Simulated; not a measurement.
SiO2:

```xyz
9
Lattice="4.9150 -0.0246 0.0000 -2.4788 4.2688 0.0000 0.0000 0.0000 5.4313" Properties=species:S:1:pos:R:3 pbc="T T T"
Si    2.3047   -0.0115    1.8104
Si   -1.1623    2.0017    3.6209
Si    1.2938    2.2540    0.0000
O     2.7523    2.4831    4.7892
O     3.2344    0.5975    2.9788
O     1.3645    1.1391    1.1683
O    -1.1028    3.1160    2.4525
O     0.7617    3.6389    0.6421
O     0.2985    1.7581    4.2630
```

The cell comes from a database or a generator and needn't be the stable form of this composition.

The cell isn't the ideal one: strained by -1 %.

- Program: an electronic-structure code
- Task: relaxation of the atoms
- Functional: PBE
- Potentials or basis: built-in PAW
- Cutoff: 420 eV (not typed: the program's choice for these potentials)
- k mesh: 5 × 5 × 4
- Occupations: fermi-dirac, width 0.05 eV
- Spin: no spin polarisation

At the start: volume 12.62 Å³/atom.

Task: Where does the relaxation end?

Result: Over 4 steps the energy falls by 3.4 meV/atom; space group C2 (No. 5, to 0.05 Å).

The path:
| step | energy change (eV) | largest force (eV/Å) |
| --- | --- | --- |
| 1 | 0.0000 | 0.3904 |
| 2 | -0.0108 | 0.2955 |
| 3 | -0.0310 | 0.0191 |
| 4 | -0.0310 | 0.0013 |

Final structure:
```
CELL_PARAMETERS angstrom
4.91497 -0.02457 0.00000
-2.47877 4.26877 0.00000
0.00000 0.00000 5.43130
ATOMIC_POSITIONS crystal
Si 0.46619 0.99921 0.33268
Si 0.99960 0.46731 0.66699
Si 0.53456 0.53417 0.00033
O 0.86524 0.59256 0.88611
O 0.72346 0.13644 0.55509
O 0.41047 0.27074 0.21743
O 0.13425 0.72403 0.44496
O 0.59237 0.86251 0.11598
O 0.27385 0.41303 0.78043
```

Caveat: the pressure holds a Pulay correction of +0.6 GPa for the finite cutoff; the thresholds are loose for stress.

Time and hardware: the PBE relaxation behind this (9 atoms in its input) took 16 s (wall time) on 4 threads of Arm Neoverse V2, with a peak memory of 0.47 GiB. Launch command: `dft run input.yaml --threads 4 --pin off --max-ram 11264MiB --backend cpu --events-out ev --progress --plain --runs-dir out`. The host was shared with other jobs. The program was a development build.
